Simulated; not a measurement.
This log comes from an electronic-structure code, run on BaTiO3 (started from an entry of an open crystallographic database). The cell was relaxed beforehand with r2SCAN.

Structure:
```cif
data_structure
_symmetry_space_group_name_H-M 'P 1'
_symmetry_Int_Tables_number 1
_cell_length_a 4.0236
_cell_length_b 4.0236
_cell_length_c 4.0236
_cell_angle_alpha 89.794
_cell_angle_beta 89.794
_cell_angle_gamma 89.794
_cell_volume 65.14
loop_
_atom_site_label
_atom_site_type_symbol
_atom_site_fract_x
_atom_site_fract_y
_atom_site_fract_z
_atom_site_occupancy
Ba1 Ba 0.99679 0.99679 0.99679 1
Ti1 Ti 0.48333 0.48333 0.48333 1
O1 O 0.50983 0.50983 0.01942 1
O2 O 0.01942 0.50983 0.50983 1
O3 O 0.50983 0.01942 0.50983 1
```

Output, abridged:
```
scf.n_extra_bands = 5 over 20 filled bands (N_el = 40.0): the run solves 25 bands
Pseudopotential: Ba, paw, valence charge 10, recommended cutoff 420 eV
Pseudopotential: Ti, paw, valence charge 12, recommended cutoff 420 eV
Pseudopotential: O, paw, valence charge 6, recommended cutoff 420 eV
Crystal: 5 atoms, lattice volume = 65.138 Å³
Basis set: ecut = 420 eV, 1309 PW (Γ)
Bands: 25, of which v1, the nominal top of the filled ones, is band 20 counted from 1 (19 counted from 0)
Symmetry: 6 space group operations
Space group: R3m (ITA 160)
k-points: 13 of 64 (time reversal used)
hybrid outer 1: dexx = +3.817e-2 eV, tail = 9.10e-5 eV
hybrid outer 2: dexx = +2.533e-6 eV, tail = 4.06e-8 eV, Δε = 2.11e-3 eV, ΔF = 1.63e-2 eV/Å
hybrid outer 3: dexx = +1.395e-9 eV, tail = 1.93e-9 eV, Δε = 4.98e-5 eV, ΔF = 2.52e-4 eV/Å
NSCF: frozen V_eff on 9 k-points
Free energy (F): -10162.988353 eV
Fermi energy:    8.603691 eV
--- Per-component energies (eV) ---
  E_band       = -247.318710
  E_kinetic    = 972.625696
  E_local      = -2129.529451
  E_nonlocal   = 197.093591
  E_hartree    = 829.992014
  E_xc         = -380.087151
  E_vxc        = -422.682955
  E_exx        = -133.663168
  E_paw        = -6725.279819
  E_vpaw       = -257.490157
  E_ewald      = -2793.751208
  E_core_change = -0.396082
--- Forces (eV/Å), atoms counted from 1 ---
  atom   1  Ba      0.00000      0.00000    -0.02154
  atom   2  Ti      0.00000      0.00000    -0.28287
  atom   3  O       0.00000    -0.16110      0.10145
  atom   4  O       0.13951      0.08055      0.10145
  atom   5  O     -0.13951      0.08055      0.10145
--- Stress (GPa, compression-positive) ---
       -2.242208       0.000000       0.000000
        0.000000      -2.242208       0.000000
        0.000000       0.000000      -1.888244
  P = ⅓ Tr σ = -2.1242 GPa (-21.242 kbar)
--- Band table (eV; the first three rows and the last of 13) ---
  k-point 0: bands = […, 7.1737, 7.1737, 7.4704, 8.0702, 8.1892, 8.1892, 13.3184, 13.3184, 13.4835, 15.3638, …]
  k-point 1: bands = […, 6.7253, 6.7382, 7.1406, 7.3238, 7.9438, 7.9443, 13.4077, 14.0203, 14.1292, 15.3579, …]
  k-point 2: bands = […, 6.3642, 6.4522, 6.8606, 6.9470, 7.5918, 7.7174, 13.4900, 14.8096, 14.9375, 15.3203, …]
  k-point 12: bands = […, 6.1311, 6.1311, 6.1853, 8.5820, 8.5820, 8.6037, 15.4192, 15.6117, 15.6117, 17.5891, …]
```

The file bands.tsv (bands near the Fermi energy, numbered from 0, rounded):
```tsv
# k_distance	band_15	band_16	band_17	band_18	band_19	band_20	band_21	band_22	band_23
# fermi_ev = 8.603691
# [0, 0, 0] at k_distance = 0.000000
# [0.5, 0.5, 0.5] at k_distance = 1.347540
# [0.503566118, 0.496433882, 0.5] at k_distance = 1.355430
# [0.5, -0.496433882, 0.496433882] at k_distance = 2.905877
# [0.5, 0, 0] at k_distance = 4.004182
# [0.498216941, -0.498216941, 0] at k_distance = 4.782195
# [0.501783059, 0, 0.498216941] at k_distance = 5.880494
# [-0.052083, 0.010417, 0.010417] at k_distance = 7.031184
# [0.0498216941, -0.0498216941, 0] at k_distance = 7.217066
# levels_relative_to = fermi_ev
0.000	-1.430	-1.133	-0.533	-0.414	-0.414	4.715	4.715	4.880	6.760
1.348	-2.473	-2.418	-0.022	-0.022	0.000	6.816	7.008	7.008	8.985
1.355	-2.473	-2.418	-0.022	-0.022	0.000	6.815	7.008	7.008	8.985
2.906	-2.473	-2.418	-0.022	-0.022	0.000	6.815	7.008	7.008	8.985
4.004	-2.152	-1.743	-1.657	-1.012	-0.886	4.886	6.206	6.334	6.717
4.782	-2.808	-1.777	-0.923	-0.866	-0.059	6.313	6.314	6.721	7.314
5.880	-2.808	-1.777	-0.923	-0.866	-0.059	6.313	6.314	6.721	7.314
7.031	-1.457	-1.158	-0.629	-0.427	-0.374	4.712	4.761	4.895	6.766
7.217	-1.464	-1.175	-0.685	-0.432	-0.354	4.717	4.780	4.906	6.798
```
In order the rows are Γ, T, H₂, H₀, L, S₀, S₂, (-0.052, 0.010, 0.010), Γ–S₀ (0.10).

**Question.** Write the input file that gave this output.

**Answer.**
```yaml
crystal:
  # lattice and atoms as above
kpoints:
  mp_grid: { grid: [4, 4, 4] }
  band_path:
    path:
      - [0.0, 0.0, 0.0]
      - [0.5, 0.5, 0.5]
      - [0.503566118, 0.496433882, 0.5]
      - [0.5, -0.496433882, 0.496433882]
      - [0.5, 0.0, 0.0]
      - [0.498216941, -0.498216941, 0.0]
      - [0.501783059, 0.0, 0.498216941]
      - [-0.052083, 0.010417, 0.010417]
      - [0.0498216941, -0.0498216941, 0.0]
    npoints: 1
hamiltonian:
  xc: pbe0
scf:
  occupations: { method: fixed }
  n_extra_bands: 5
output:
  forces: true
  stress: true
  eigenvalues: true
```
The exchange loop and the term E_exx show exact exchange. A single point prints forces and stress when the output block asks for them. Close relatives of this functional can't be ruled out from these lines alone. This is the file that was run; thresholds and some counts can't be read off the log exactly.

Run as `dft run input.yaml --threads 4 --pin off --max-ram 7372MiB --backend cpu --events-out ev --progress --plain --runs-dir out`. Wall time 41 s on 4 threads of Arm Neoverse V2, with other jobs on the host; peak host memory 1.3 GiB.

No spin polarisation and no zero-point or thermal motion.

The runs are scalar-relativistic, without spin-orbit coupling.

The program warns that its thresholds are loose for a hybrid's stress.
